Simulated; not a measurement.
FeNi (P4/mmm); start Fe1↑ Fe2↑ Ni3↓ Ni4↓.

```xyz
4
Lattice="0.0000 0.0000 3.5820 2.5330 0.0000 0.0000 0.0000 5.0660 0.0000" Properties=species:S:1:pos:R:3 pbc="T T T"
Fe    0.0000    0.0000    0.0000
Fe    0.0000    2.5330    0.0000
Ni    1.2665    1.2665    1.7910
Ni    1.2665    3.7995    1.7910
```

The source of the geometry is a structure as deposited in COD, repeated to hold the magnetic orders; atoms and cell stay fixed.

Settings: LDA, 10×14×7 k mesh, Fermi–Dirac smearing of 0.08 eV. PAW means the program on its default frozen-core files. Site moments are integrated in spheres about the atoms. Start moments (μB): Fe1 3, Fe2 3, Ni3 -1.5, Ni4 -1.5.

Iteration by iteration:

```tsv
iteration	Harris–Foulkes energy less the last (meV)	density residual (eV)	M (μB)	∫|m| (μB)
1	906.780	5.3e+00	4.8671	5.9563
2	570.684	4.9e+00	3.9021	5.5728
3	623.330	1.6e+00	5.1896	5.5047
4	533.250	2.6e-01	5.3624	5.4979
5	415.374	1.6e-01	5.4604	5.6178
6	309.777	2.4e-02	5.7338	5.9087
7	223.896	2.5e-03	5.9298	6.1288
8	155.089	7.9e-03	6.0559	6.2812
9	238.549	4.7e-03	6.1826	6.4431
10	177.906	1.3e-02	6.2399	6.5264
11	96.879	2.1e-03	6.2818	6.5859
12	-87.733	1.6e+00	6.3461	6.7053
13	41.634	5.1e-04	6.3264	6.6545
14	0.004	3.5e-04	6.4316	6.8228
15	0.000	1.9e-04	6.4320	6.8240
16	-0.008	6.9e-05	6.4330	6.8259
17	0.000	8.2e-06	6.4333	6.8266
18	0.000	6.5e-06	6.4336	6.8270
19	0.000	8.9e-08	6.4337	6.8271
```

Site moments (μB): Fe1 2.59, Fe2 2.59, Ni3 0.67, Ni4 0.67. Cell moment 6.43 μB.

The PAW files were made with PBE; the program remakes their cores once for the run's functional and then keeps them frozen. The runs typed with the search for lower states off end where their start leads. The magnetic state is the one that this cell and start allow. It needn't be the compound's measured order, which may need a larger cell or be absent.

Cost: the run behind this (4 atoms in its input) took 72 s of wall time on 2 threads of Arm Neoverse N1, with a peak memory of 0.75 GiB. Command: `dft run input.yaml --threads 2 --pin off --max-ram 6144MiB --backend cpu --events-out ev --progress --plain --runs-dir out`. The host was shared with other jobs. The program was a development build.
